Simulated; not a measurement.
# Os: what changed settings do

All trials start from this input:

```yaml
crystal:
  lattice:
    - [0.0, 1.9220413878, 1.9220413878]
    - [1.9220413878, 0.0, 1.9220413878]
    - [1.9220413878, 1.9220413878, 0.0]
  atoms:
    - { symbol: Os, position: [0.0, 0.0, 0.0] }
basis:
  ecutwfc: 420
kpoints:
  mp_grid: { grid: [10, 10, 10] }
hamiltonian:
  xc: pbe
scf:
  occupations: { method: gaussian, width: 0.1 }
output:
  forces: true
  stress: true
  eigenvalues: true
```

Command:

```bash
dft run input.yaml --threads 1 --pin off --max-ram 1331MiB --backend cpu --events-out ev --progress --plain --runs-dir out
```

The run converges in 6 SCF iterations on 47 irreducible k-points: pressure 4.27 GPa, no gap.

The inputs are trials, many of them unsound on purpose. Their numbers show the effect of the settings and aren't properties of the material. Each trial's input is given as a difference from the reference's; energies are extrapolated to zero smearing where there is one, and pressure is positive in compression. Charged cells sit in a uniform background, and their pressures hang on that convention.

Trial 1:

```diff
 basis:
-  ecutwfc: 420
+  ecutwfc: 590
+  ecutrho_ratio: 6
 kpoints:
-  mp_grid: { grid: [10, 10, 10] }
+  mp_grid: { grid: [1, 11, 2], shift: [0.66, 0.27, 0.18] }
 scf:
-  occupations: { method: gaussian, width: 0.1 }
+  occupations: { method: tetrahedron }
+  mixing: { beta: 0.94, preconditioner: kerker_dos }
+  initial_density: { chi_scale: 0, normalization: atom }
+  max_iter: 40
 output:
-  forces: true
-  stress: true
+  forces: false
+  stress: false
```

What happens?

The run converges in 6 SCF iterations on 22 irreducible k-points: energy 1.29 eV per atom above the reference, no gap. It warns that the printed bands weren't solved further after the SCF; that the mesh lowers the symmetry.

Trial 2:

```diff
 kpoints:
-  mp_grid: { grid: [10, 10, 10] }
+  mp_grid: { grid: [9, 8, 3] }
 scf:
+  algorithm: density_mixing
+  max_iter: 98
```

What happens?

The run converges in 6 SCF iterations on 109 irreducible k-points: energy 125 meV per atom above the reference, pressure 7.21 GPa, no gap. It warns that the mesh lowers the symmetry.

Trial 3:

```diff
 basis:
-  ecutwfc: 420
+  ecutwfc: 580
 scf:
+  max_iter: 100
 output:
+  polarization: {}
```

What happens?

The program refuses the input:

```text
Error: output.polarization with scf.occupations: <smearing|tetrahedron|explicit> — the Berry phase is that of a manifold of filled bands, the same in number at every k-point — a smearing, tetrahedron or explicit fill defines no such manifold; use scf.occupations.method: fixed on an insulating deck
```

Next try, with these keys changed back:

```diff
 output:
-  polarization: {}
```

The run converges in 6 SCF iterations on 47 irreducible k-points: energy 2.70 meV per atom below the reference, pressure 4.22 GPa, no gap.

Trial 4:

```diff
 kpoints:
-  mp_grid: { grid: [10, 10, 10] }
+  mp_grid: { grid: [2, 2, 2] }
 hamiltonian:
+  dispersion: d3bj
 scf:
+  max_iter: 52
+magnetization:
+  spin_polarized: true
+  initial_magnetization: 20
```

What does the program give?

The run converges in 12 SCF iterations on 3 irreducible k-points: pressure 42.44 GPa, no gap, cell moment 1.00 μB. It warns that an atom started with the most moment that its open shells hold, not with the one typed; that the starting moments were lost.

Trial 5 (volume scaled):

```diff
 crystal:
   lattice:
-    - [0.0, 1.9220413878, 1.9220413878]
-    - [1.9220413878, 0.0, 1.9220413878]
-    - [1.9220413878, 1.9220413878, 0.0]
+    - [0.0, 1.8515775574, 1.8515775574]
+    - [1.8515775574, 0.0, 1.8515775574]
+    - [1.8515775574, 1.8515775574, 0.0]
 basis:
-  ecutwfc: 420
+  ecutrho_ratio: 6
 hamiltonian:
-  xc: pbe
+  xc: pw92
 scf:
+  max_iter: 300
```

What happens?

The run converges in 6 SCF iterations on 47 irreducible k-points: pressure 42.86 GPa, no gap.

Trial 6:

```diff
 basis:
-  ecutwfc: 420
+  ecutwfc: "45 Ry"
+  precision: f64
 kpoints:
-  mp_grid: { grid: [10, 10, 10] }
+  mp_grid: { kspacing: 0.33 }
 hamiltonian:
+  dispersion: d3bj
```

What does the program give?

The run converges in 6 SCF iterations on 35 irreducible k-points: pressure -4.15 GPa, no gap.

Trial 7 (the one atom moved, which only shifts the crystal as a whole):

```diff
 crystal:
   atoms:
-    - { symbol: Os, position: [0.0, 0.0, 0.0] }
+    - { symbol: Os, position: [-0.0572037017, 0.1220365314, -0.0916376481] }
+total_charge: -0.1
 basis:
+  xc_grid: 9
 kpoints:
-  mp_grid: { grid: [10, 10, 10] }
+  mp_grid: { grid: [4, 4, 4], shift: [0, 0, 0.5] }
 scf:
+  max_iter: 95
```

What does the program give?

The run converges in 6 SCF iterations on 10 irreducible k-points: pressure 1.61 GPa (with the neutralising background of the charged cell), no gap. It warns that the mesh lowers the symmetry.

Trial 8:

```diff
 scf:
-  occupations: { method: gaussian, width: 0.1 }
+  occupations: { method: gaussian, width: 0.029 }
 output:
+  efg: {}
```

What does the program give?

The run converges in 6 SCF iterations on 47 irreducible k-points: energy 1.23 meV per atom above the reference, pressure 4.19 GPa, no gap. It warns that field gradients leave spin–orbit coupling out.

Trial 9:

```diff
 basis:
+  ecutrho_ratio: 6
 kpoints:
-  mp_grid: { grid: [10, 10, 10] }
+  mp_grid: { grid: [4, 4, 4] }
 hamiltonian:
+  hubbard:
+    sites: [{ species: Os, l: d, u: 7.5, j: 0.69 }]
+    projectors: ortho-atomic
 scf:
+  max_iter: 30
+  convergence: { dr2_threshold: "1e-4 eV" }
+relax:
+  adjacent_minimum: "off"
+  f_tol: 0.1
+  max_steps: 30
```

How does this run end?

The relaxation ends after 1 step and 5 SCF iterations, 0.00 meV per atom in free energy under its start, at 14.20 Å³/atom: pressure -2.02 GPa, no gap. It warns that the count of filled bands differs between k-points; that the SCF threshold is loose for the forces; that the SCF threshold is loose for the stress. Under a U the state reached may not be the lowest.

Trial 10:

```diff
 hamiltonian:
+  hubbard: { sites: [{ species: Os, l: d, u_eff: 1.2 }] }
 scf:
+  max_iter: 30
+  convergence: { dr2_threshold: "1e-7 eV" }
```

What does the program give?

The run converges in 6 SCF iterations on 47 irreducible k-points: pressure 3.37 GPa, no gap. It warns that the count of filled bands differs between k-points; that the SCF threshold is loose for the stress.

Trial 11:

```diff
 kpoints:
+  band_path: { path: [VBM, CBM], npoints: 5 }
 hamiltonian:
+  hubbard:
+    sites: [{ species: Os, l: d, u: 3.2, j: 0.58 }]
+    projectors: atomic
 scf:
-  occupations: { method: gaussian, width: 0.1 }
+  occupations: { method: methfessel_paxton, width: 0.033 }
+  max_iter: 40
```

What happens?

The run converges in 6 SCF iterations on 47 irreducible k-points: pressure -4.82 GPa, no gap. It warns that the count of filled bands differs between k-points.

Trial 12:

```diff
 crystal:
+  symmetry: { detect: true }
 basis:
-  ecutwfc: 420
+  ecutwfc: 160
 kpoints:
+  band_path: { path: [[0, 0, 0], [0.5, 0, 0], [0.5, 0.5, 0.5]], npoints: 8 }
 hamiltonian:
-  xc: pbe
+  xc: r2scan
```

How does this run end?

The run converges in 7 SCF iterations on 47 irreducible k-points: pressure -110 GPa (unreliable at so low a cutoff), no gap. It warns that the cutoff lies under the recommended one, 500 eV for these potentials.

Time and hardware: 13 of the runs behind this needed 0.9 to 7.9 s of wall time each (median 1.7 s), on one thread (processor not recorded). For example: PBE+U relaxation, 1 s; PBE+D3(BJ) single point (2 runs), 1.4 to 1.6 s each; r2SCAN single point, 1.7 s; PBE single point (6 runs), 0.9 to 7.9 s each; PBE+U single point (2 runs), 3.7 to 3.9 s each. This isn't a like-for-like benchmark. The program was a development build.
